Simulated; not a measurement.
# Sn2Pt (Fm-3m) under several functionals

Plane-wave DFT with scalar-relativistic PAW potentials. The same structure was relaxed (cell and atoms, symmetry kept) in separate runs at each level. No spin polarisation.

| level | cutoff (eV) | k mesh | V (Å³/atom) | a (Å) | B0 (GPa) |
| --- | --- | --- | --- | --- | --- |
| LDA | 420 | 12×12×12 | 21.915 | 6.407 | – |
| r2SCAN | 500 | 12×12×12 | 22.679 | 6.480 | 105 |
| PBE | 420 | 12×12×12 | 23.455 | 6.553 | – |

Task: Where does PBEsol (420 eV, k mesh 12×12×12) fall?

Result: V (Å³/atom) 22.415, a (Å) 6.455, B0 (GPa) 108. Its volume is between those of LDA and r2SCAN. The usual order of volumes, LDA < PBEsol < PBE, holds here (21.915, 22.415, 23.455 Å³/atom). As a rule LDA overbinds; PBEsol, built on the gradient expansion of slowly varying densities, lies between LDA and PBE; PBE's stronger gradient term for exchange weakens bonds. r2SCAN lies 3.3 % under PBE in volume. B0 goes from 107.7 to 105.5 GPa as the volume grows by 1.2 %; on one curve with B' = 4.9 the volume alone, B ∝ V^(−B'), would give 101.7 GPa, and the rest of the difference is the functional's own stiffness.

Spin–orbit coupling is left out, which can shift energies with elements as heavy as these.

Run times: 18 of the runs behind this (inputs of 3 atoms) took 7.1 to 86 s of wall time each (median 15 s), on 1 to 4 threads of various AMD EPYC, Arm Neoverse and Intel Xeon processors. The hosts were shared with other jobs. The program was a development build.
